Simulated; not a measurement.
Crystal: Al2Cu (Khatyrkite).

```
Cu Al
1.0
    -3.03350    3.03350    2.43850
     3.03350   -3.03350    2.43850
     3.03350    3.03350   -2.43850
Cu Al
2 4
Direct
  0.25000 0.25000 0.00000
  0.75000 0.75000 0.00000
  0.34190 0.15810 0.50000
  0.84190 0.34190 0.18380
  0.65810 0.84190 0.50000
  0.15810 0.65810 0.81620
```

Base run:

```yaml
Program: an electronic-structure code
Functional: PBE
Potentials_or_basis: all-electron LAPW, scalar-relativistic
Cutoff: 305 eV (chosen from the basis error)
Basis_error_allowed: 0.002 eV/atom
k_mesh: 7 × 7 × 7
Occupations: fermi-dirac, width 0.05 eV
Spin: no spin polarisation
```

Its results: pressure -0.3 GPa.

The run is repeated on the same cell with these changes: functional from PBE to r2SCAN. What comes out?

Pressure -3.9 GPa.

Timing: of two timed runs behind this (inputs of 6 atoms), the shorter took 24 s of wall time and the longer 26 s, on 4 threads of Arm Neoverse V1. The hosts were shared with other jobs. The program was a development build.
